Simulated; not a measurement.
**Sb: the effect of functional**

The system is Sb.

```
Sb
1.0
     0.00000    2.38695    2.38695
     2.38695    0.00000    2.38695
     2.38695    2.38695    0.00000
Sb
1
Direct
  0.00000 0.00000 0.00000
```

This isn't the form of Sb at room conditions, which is rhombohedral.

The cell isn't the ideal one: volume scaled by 1.02.

Alike in all runs:

- Program: an electronic-structure code
- Task: single point
- Potentials or basis: all-electron LAPW, scalar-relativistic
- Cutoff: 153 eV (chosen from the basis error)
- Basis error allowed: 0.001 eV/atom
- k mesh: 10 × 10 × 10
- Occupations: fermi-dirac, width 0.05 eV
- Spin: no spin polarisation

```tsv
functional	pressure (GPa)
LDA	?
PBEsol	-2.3
r2SCAN	-0.1
```

Task: What does the run with functional LDA give?

Result: Pressure -3.4 GPa.

Runs at the PBE level aren't shown here.

Wall times: LDA single point, 3 s; PBEsol single point, 3.1 s; r2SCAN single point, 4.9 s. They ran on one thread of Arm Neoverse V1. The times give a sense of scale, and aren't a controlled comparison. The hosts were shared with other jobs. The program was a development build.
